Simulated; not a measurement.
# LiF with Cl replacing F, one structure, two calculations

Cell: a supercell of LiF (rock salt type, Fm-3m) built from a structure deposited in the COD, with the ions relaxed around the defect (PBE).

Space group Fm-3m (No. 225); a = 12.0840 Å.

```csv
site,Wyckoff,site symmetry,x,y,z
Li1,32f,.3m,0.3334,0.8334,0.8334
Li2,24e,4m.m,0.5000,0.0000,0.8177
Li6,48h,m.m2,0.8323,0.1677,0.0000
Li27,4a,m-3m,0.0000,0.5000,0.5000
Cl,4b,m-3m,0.5000,0.0000,0.0000
F29,48i,m.m2,0.6699,0.1699,0.0000
F32,32f,.3m,0.8336,0.1664,0.1664
F42,24e,4m.m,0.0000,0.5000,0.3357
```

One atom of each set is listed; the run and its k-mesh use a cell of 54 atoms with edges of 8.54, 8.54, 8.54 Å.

First run. Computed with an electronic-structure code: DFT, PBE, plane waves and PAW, scalar-relativistic, 420 eV cutoff, Γ-centred 3×3×3 k-points, Fermi–Dirac smearing 0.01 eV.

```
site  V_zz (10²¹ V/m²)     η
 Li2            -0.059  0.00
 Li6             0.031  0.77
  Cl              0.00     –
 F29             -1.39  0.57
 F32              0.13  0.00
 F42            -0.065  0.00
```

Second run. The same atoms and settings, except that the functional is r2SCAN and the cutoff is 500 eV.

Q: What does the second run give?

A: 

```tsv
site	V_zz	η	change of V_zz
Li2	-0.056	0.00	0.00
Li6	0.035	0.65	0.00
Cl	0.00	–	0.00
F29	-1.49	0.54	-0.10
F32	0.15	0.00	+0.02
F42	-0.11	0.00	-0.05
```

The largest change of V_zz is on F29, from -1.39 to -1.49. In per cent, |V_zz| changes by +7 on F (all sites that start above 0.5). Other sites with |V_zz| of 0.02 or less aren't listed.

The defect repeats with the cell of 54 atoms, so it feels its images: sites between two images don't show the values beside a lone defect, and zeros or small values of η there can come from the images' arrangement. The relaxation keeps the site symmetry m-3m of the start, so the impurity can't leave its site; a start off the site could end lower. With these PAW files V_zz is typically within 2 to 3 % of all-electron values, but misses above 10 % occur on Li.
For the first run: The cell keeps the host's lattice, where the PBE pressure is 5 GPa.

Timing: of two timed runs behind this (inputs of 54 atoms), the shorter needed 29 s of wall time and the longer 40 s, on one thread of AMD EPYC 9R45 (Zen 5). Launch command: `dft run input.yaml --threads 1 --pin off --max-ram 3072MiB --backend cpu --events-out ev --progress --plain --runs-dir out`. The machines were shared with other jobs. The program was a development build.
